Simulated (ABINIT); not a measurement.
The system is ZrO2.

```
CELL_PARAMETERS angstrom
0.00000 2.54507 2.54507
2.54507 0.00000 2.54507
2.54507 2.54507 0.00000
ATOMIC_POSITIONS crystal
Zr 0.00000 0.00000 0.00000
O 0.75000 0.75000 0.75000
O 0.25000 0.25000 0.25000
```

Measurements of this composition are mostly on another form, of space group No. 14.

Base run:

```yaml
Program: ABINIT 10.8.3 (patched build)
Functional: PBE
Potentials_or_basis: JTH PAW PBE v2.0
Cutoff: 626 eV
k_mesh: 7 × 7 × 7
Occupations: fermi-dirac, width 0.05 eV
Spin: no spin polarisation
```

Its results: band gap on the k mesh 3.44 eV, indirect (least direct gap 3.89 eV); pressure 3.1 GPa.

Question: After a change of settings the same cell gave: band gap on the k mesh 3.48 eV, indirect (least direct gap 3.82 eV); pressure -4.3 GPa. Which change was it?
A. functional from PBE to PBEsol; k mesh from 7 × 7 × 7 to 5 × 5 × 5
B. functional from PBE to HCTH407; k mesh from 7 × 7 × 7 to 9 × 9 × 9
C. functional from PBE to rPW86PBE; k mesh from 7 × 7 × 7 to 9 × 9 × 9
D. functional from PBE to LDA; potentials or basis from JTH PAW PBE v2.0 to JTH PAW LDA v2.0

Answer: A.

Caveats: some runs use coarse meshes; an odd mesh through Γ misses points on the zone boundary, where band edges often lie; the PAW data sets were made with another functional, which shifts forces and pressure a little (some runs).

Cost: 11 timed runs behind this (inputs of 3 atoms) took 8.5 s to 2.6 min of wall time each (median 60 s), on one thread of Arm Neoverse V1. For example: PBE single point (2 runs), 8.5 to 17 s each; LDA single point, 14 s; PBEsol single point (2 runs), 15 s each; rPW86PBE band structure, 72 s; HCTH407 band structure, 82 s; PBE band structure, 2.6 min. Each time covers all that its run computed. The hosts were shared, so the times are rough.
